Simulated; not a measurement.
Ag3Sb

Method: PBE, scalar-relativistic; no spin polarisation; PAW, 420 eV, 12×8×6 k-mesh, Gaussian smearing of 0.05 eV; PAW files: the program's generated set soft_2.

```
CELL_PARAMETERS angstrom
3.21571 0.00000 0.00000
0.00000 4.79780 0.00000
0.00000 0.00000 5.24021
ATOMIC_POSITIONS crystal
Ag 0.50000 0.00000 0.49915
Ag 0.00000 0.50000 0.34904
Ag 0.50000 0.50000 0.82563
Sb 0.00000 0.00000 0.00618
```

The chain of runs began from a cell as deposited in COD, expanded in volume. The relaxation kept the space group but changed the cell's proportions, one axis by 5 % at equal volume, so the results may not describe the measured structure. The database's entry of this formula in the relaxed cell's space group, Pmm2, has axes of 3.008 × 4.828 × 5.214 Å and 18.93 Å³/atom (1976), the relaxed one 3.216 × 4.798 × 5.240 Å and 20.21.

The run above is the reference. The same cell was run again with other input settings; several of them aren't fit for production, so the rows show the settings' effect and aren't properties of the material.

```tsv
keys changed	outcome	ΔE (meV/atom)	P (GPa)	gap on the mesh (eV)	cell moment (μB)	largest force component (eV/Å)	SCF iterations	rough core-seconds	new warnings
none (reference)	converged	0.0	0.0	metal	–	0.001	–	–	–
kpoints.mp_grid.grid: [12, 8, 6] → [10, 6, 5]	converged	5.1	-0.2	metal	–	0.024	7	20	–
kpoints.mp_grid.shift: [0.5, 0.5, 0.5]	converged	6.5	-0.2	metal	–	0.015	7	20	–
scf.occupations.width: 0.05 → null; scf.occupations.method: "gaussian" → "tetrahedron_uncorrected"; scf.initial_density.chi_scale: 0.3; hamiltonian.hubbard: {"sites": [{"species": "Ag", "l": "d", "u_eff": 1.0}], "double_counting": "amf"}	converged	–	0.0	metal	–	0.018	9	80	band table not solved further; filled band counts differ across k points
basis.xc_grid: 1; scf.initial_density.chi_scale: 0.3	converged	0.0	0.0	metal	–	0.001	9	50	–
scf.mixing.algorithm: "broyden"; scf.mixing.beta: 0.1	converged	0.0	0.0	metal	–	0.001	11	60	–
```

These changes also left energy (to 0.1 meV/atom), pressure, gap, moment and forces as in the reference: scf.lower_state_search: "off" | crystal.symmetry: {"detect": false} | scf.occupations.method: "gaussian" → "methfessel_paxton"; scf.occupations.width: 0.05 → 0.1.

ΔE is the energy with the smearing extrapolated to zero. It is left out where the change alters the Hamiltonian or the spin treatment. The varied runs start from atomic densities (corrected by the program's trained start where that serves), with the default search for lower states unless a row changes it.

Question: What happens with these changes: kpoints.mp_grid.grid: [12, 8, 6] → [4, 3, 2]?

Answer: outcome converged, ΔE (meV/atom) 44.3, P (GPa) 0.0, gap on the mesh (eV) metal, largest force component (eV/Å) 0.028, SCF iterations 8, rough core-seconds 4.

Of the reference: Scalar-relativistic only: spin–orbit splittings of the heavy atoms' levels are missing.

Hardware for the timed runs behind this: 2 threads of Arm Neoverse V1. The hosts were shared with other jobs. The program was a development build.
